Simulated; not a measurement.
Rh under changes of volume

One of the cells (13.671 Å³/atom); the others are scaled copies at fixed shape and fractional positions:

```xyz
1
Lattice="0.0000 1.8979 1.8979 1.8979 0.0000 1.8979 1.8979 1.8979 0.0000" Properties=species:S:1:pos:R:3 pbc="T T T"
Rh    0.0000    0.0000    0.0000
```

| Item | Value |
| --- | --- |
| Program | unnamed code |
| Functional | r2SCAN |
| Potentials or basis | all-electron LAPW, scalar-relativistic |
| Cutoff | 278 eV (chosen from the basis error) |
| Basis error allowed | 0.001 eV/atom |
| k mesh | 12 × 12 × 12 |
| Occupations | fermi-dirac, width 0.05 eV |
| Spin | no spin polarisation |

```tsv
volume (Å³/atom)	energy over the lowest point (meV/atom)	pressure (GPa)
12.851	54.03	21.7
13.125	?	?
13.398	6.43	7.0
13.671	0.00	0.9
13.945	3.37	-4.5
14.218	15.43	-9.3
14.492	35.14	-13.5
```

What does the run at 13.125 Å³/atom give?

Energy over the lowest point 23.96 meV/atom; pressure 13.9 GPa.

Worked out: A Birch-Murnaghan fit of order 3 (a polynomial in V^(-2/3)) to the other rows has its minimum at 13.71 Å³/atom with B0 = V·E''(V) = 283 GPa and B' = 5.2. It gives 23.90 meV/atom at 13.125 Å³/atom, against the run's 23.96, and -dE/dV = 13.8 GPa, against 13.9.

Energies are extrapolated to zero smearing.

Cost: 7 timed runs behind this (r2SCAN single point) took 12 s of wall time each, on one thread of Arm Neoverse N1. Launch command: `dft run input.yaml --threads 1 --pin off --max-ram 3072MiB --backend cpu --events-out ev --progress --plain --runs-dir out`. The hosts were shared, so the times are rough. The program was a development build.
